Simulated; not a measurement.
**Relativity in TlF**

```yaml
crystal:
  lattice:
    - [-1.88550, 1.88550, 3.05750]
    - [1.88550, -1.88550, 3.05750]
    - [1.88550, 1.88550, -3.05750]
  atoms:
    - { symbol: Tl, position: [0.00000, 0.00000, 0.00000] }
    - { symbol: F, position: [0.50000, 0.50000, 0.00000] }
```

Atom numbers follow the list: Tl1, F2.

The cell comes from COD entry 1542071, which wasn't checked; take it as a given geometry.

One fixed cell is solved with PBE by frozen-core PAW under different relativistic treatments. Pressure is positive in compression.

Settings: a Γ-centred 10×10×10 k mesh, Fermi–Dirac smearing of 0.02 eV, cutoff 420 eV, no spin polarisation.

Question: Order the settings by the pressure that they give at this fixed cell, lowest first.
A. with spin–orbit coupling
B. scalar-relativistic

Answer: A (3.21 GPa), B (3.42 GPa).

| setting | P (GPa) | gap over the k mesh and a high-symmetry path (eV) | Vzz Tl1 (10²¹ V/m²) | lowest level at Γ above −25 eV, from the valence-band top or, without a gap, the Fermi level (eV) |
| --- | --- | --- | --- | --- |
| scalar-relativistic | 3.42 | 1.97 | 14.87 | -21.24 |
| with spin–orbit coupling | 3.21 | 1.81 | 15.58 | -21.26 |

Cost: of two timed runs behind this (inputs of 2 atoms), the shorter needed 13 s of wall time and the longer 15 s, on one thread of Intel Xeon 6975P-C (Granite Rapids), where recorded. Some hosts were shared, and the program was a development build.
